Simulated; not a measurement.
# Al3Ni2 (P-3m1): electronic heat capacity and spin susceptibility from the density of states

Level of theory: DFT PBE, scalar-relativistic, plane waves, PAW.

Plane waves to 420 eV, a k mesh through Γ of 12×12×8 on the computed 5-atom cell and Gaussian smearing (0.10 eV); no spin polarisation.

Relaxed cell: P-3m1, a = 4.043 Å, b = 4.043 Å, c = 4.905 Å, α = 90.00°, β = 90.00°, γ = 120.00°, 5 atoms in the primitive cell.

The density of states at the Fermi level is 1.381 states/eV in the cell of 5 atoms (1 formula unit; both spins, tetrahedra on a 18×18×12 mesh).

What Sommerfeld coefficient and Pauli susceptibility does this give?

Per formula unit N(E_F) = 1.381 states/eV. γ = (π²/3) k_B² N(E_F) N_A = 2.357 mJ/(mol K²) per state/eV, so γ = 3.3 mJ/(mol K²), a mole of formula units. χ_P = μ_B² N(E_F) N_A = 3.23×10⁻⁵ emu/mol per state/eV gives 4.5×10⁻⁵ emu/mol. This is the bare band result: a measured γ of the same phase is as a rule larger by a factor 1 + λ from phonons and spin fluctuations, the spin part of χ is larger by the Stoner factor, and a measured χ also holds orbital and core terms. N(E_F) at one energy is sensitive to the mesh where the density of states has sharp peaks.

A ferromagnetic start lost its moments in a first run, so spin was left out; other magnetic orders weren't tried.

Cost: 1 run of about 2 core-minutes, on Arm Neoverse V1 (shared hosts).